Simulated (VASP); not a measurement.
The system is YHg.

```
Hg Y
1.0
     3.68000    0.00000    0.00000
     0.00000    3.68000    0.00000
     0.00000    0.00000    3.68000
Hg Y
1 1
Direct
  0.00000 0.00000 0.00000
  0.50000 0.50000 0.50000
```

* Program: VASP 6.6.1
* Task: single point
* Functional: PBE
* Potentials or basis: VASP PAW PBE potentials, release 64 (Hg, Y_sv)
* Cutoff: 520 eV
* k mesh: 7 × 7 × 7
* Occupations: fermi-dirac, width 0.05 eV
* Spin: no spin polarisation

On this cell: pressure 2.7 GPa; largest force zero by symmetry; band gap on the k mesh none (metal or under the smearing width).

The same run follows on a disturbed copy (atoms moved at random, drawn with an rms of 0.05 Å):

```
CELL_PARAMETERS angstrom
3.68000 0.00000 0.00000
0.00000 3.68000 0.00000
0.00000 0.00000 3.68000
ATOMIC_POSITIONS crystal
Hg 0.00011 0.01811 0.01007
Y 0.50608 0.48903 0.51406
```

**Question.** What changes?

**Answer.** The energy (extrapolated to zero smearing) moves by +8.5 meV/atom; pressure 2.9 GPa; largest force 0.302 eV/Å; band gap on the k mesh none (metal or under the smearing width).

Forces on the atoms (eV/Å):
```
Hg   0.062 -0.292  0.042
Y   -0.062  0.292 -0.042
```

Stress tensor (GPa, compression positive):
```
 2.95 -0.09  0.01
-0.09  2.78 -0.06
 0.01 -0.06  2.95
```

Timing: of two timed runs behind this (PBE single point; inputs of 2 atoms), the shorter took 10 s of wall time and the longer 63 s, on one MPI rank of Intel Xeon Platinum 8559C (Emerald Rapids). Launch command: `mpirun -np 1 vasp_std > vasp.out`. The hosts were shared with other jobs, which can slow a run.
